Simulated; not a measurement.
VSe2 under changes of volume

One of the cells (19.931 Å³/atom); the others are scaled copies at fixed shape and fractional positions:

```xyz
3
Lattice="3.3550 0.0000 0.0000 -1.6775 2.9055 0.0000 0.0000 0.0000 6.1340" Properties=species:S:1:pos:R:3 pbc="T T T"
Se    1.6775    0.9685    4.6005
Se    0.0000    1.9370    1.5335
V     0.0000    0.0000    0.0000
```

```yaml
Program: an electronic-structure code
Functional: LDA
Potentials_or_basis: built-in PAW
Cutoff: "420 eV (not typed: the program's choice for these potentials)"
k_mesh: 9 × 9 × 5
Occupations: fermi-dirac, width 0.05 eV
Spin: collinear spin, ferromagnetic start
Starting_moments: "[0.0, 0.0, 2.0] μB"
```

| volume (Å³/atom) | energy over the lowest point (meV/atom) | pressure (GPa) | moment (μB per cell) | largest force (eV/Å) |
| --- | --- | --- | --- | --- |
| 18.736 | 0.05 | 1.3 | 0.00 | 0.658 |
| 19.134 | 0.00 | -1.1 | 0.00 | 0.392 |
| 19.533 | 5.41 | -3.1 | 0.00 | 0.144 |
| 19.931 | ? | ? | ? | ? |
| 20.330 | 28.99 | -6.3 | 0.45 | 0.295 |
| 20.729 | 46.00 | -7.7 | 0.54 | 0.494 |
| 21.127 | 66.43 | -8.9 | 0.59 | 0.678 |

What does the run at 19.931 Å³/atom give?

Energy over the lowest point 15.69 meV/atom; pressure -5.0 GPa; moment 0.00 μB per cell; largest force 0.086 eV/Å.

Worked out: A Birch-Murnaghan fit of order 3 (a polynomial in V^(-2/3)) to the other rows has its minimum at 18.93 Å³/atom with B0 = V·E''(V) = 106 GPa and B' = 5.3 at fixed shape and positions, which overstates the stiffness. It gives 15.13 meV/atom at 19.931 Å³/atom, against the run's 15.69, and -dE/dV = -4.8 GPa, against -5.0. The moment follows no smooth curve through the other rows.

Energies are extrapolated to zero smearing.

Caveats: the PAW data sets come from PBE, with cores solved anew for the run's functional, which leaves a small shift of forces and pressure; the starting moments weren't kept (some runs).

Cost: 7 timed runs behind this (LDA single point; inputs of 3 atoms) needed 5.2 to 7.8 s of wall time each (median 6.1 s), on 2 threads of AMD EPYC 7R43 (Zen 3). Launch command: `dft run input.yaml --threads 2 --pin off --max-ram 5632MiB --backend cpu --events-out ev --progress --plain --runs-dir out`. The hosts were shared with other jobs. The program was a development build.
